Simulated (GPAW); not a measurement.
Runs of GPAW 26.7.0 on Zr2CN. Symmetry: R-3m, No. 166, trigonal system. The conventional cell has a = 3.290 Å, b = 3.290 Å, c = 16.118 Å, α = 90.00°, β = 90.00°, γ = 120.00°. Around Zr (site symmetry 3m) lie 3 C at 2.32 Å and 3 N at 2.34 Å. N (site symmetry -3m) has 6 Zr at 2.34 Å as nearest neighbours. C (site symmetry -3m) is surrounded by 6 Zr at 2.32 Å. The cell comes from a database or a generator and needn't be the stable form of this composition.

| task | level | potentials or basis | k mesh | cutoff (eV) | maxiter | convergence | band path | band points | mesh quality | gap on the mesh (eV) | pressure (GPa) | largest force (eV/Å) |
| --- | --- | --- | --- | --- | --- | --- | --- | --- | --- | --- | --- | --- |
| single point | LDA | the program's PAW data sets (release 1.2.1) made for this functional, pw | 8 × 8 × 8 | 600 | 120 | default | - | - | not flagged | none | (a) | 0.09 |
| single point | PBEsol | PAW data sets generated in the run's folder for this functional, pw | 9 × 9 × 9 | 800 | 150 | - | - | - | not flagged | none | -7.2 | 0.10 |
| band structure | PBEsol | PAW data sets generated in the run's folder for this functional, pw | 6 × 6 × 6 | 800 | 150 | - | GLB1,BZGX,QFP1Z,LP | 100 | coarse | - | -7.2 | 0.14 |
| band structure | LDA | the program's PAW data sets (release 1.2.1) made for this functional, pw | 6 × 6 × 6 | 800 | 150 | - | GLB1,BZGX,QFP1Z,LP | 100 | coarse | - | -12.2 | 0.14 |

Alike in all rows: no spin polarisation; cell as given; smearing fermi-dirac 0.05 eV.

Estimate the missing entries.

(a) -14.9.

Caveats: some runs use coarse meshes; the cutoff is short for stress and forces, so pressures can be off by a GPa or more (some runs).

A k mesh can miss the band edges, and the runs leave out spin-orbit coupling on Zr.

A gap of «none» marks a metal or a gap under the smearing width.

Not every run made on this cell is shown here.

Wall times with 4 atoms in the input: LDA single point, 2.9 min; PBEsol single point, 7.2 min; PBEsol band structure, 7.4 min; LDA band structure, 7.4 min. They ran on one thread of Arm Neoverse V1 or Arm Neoverse V2. This isn't a like-for-like benchmark. The hosts were shared with other jobs.
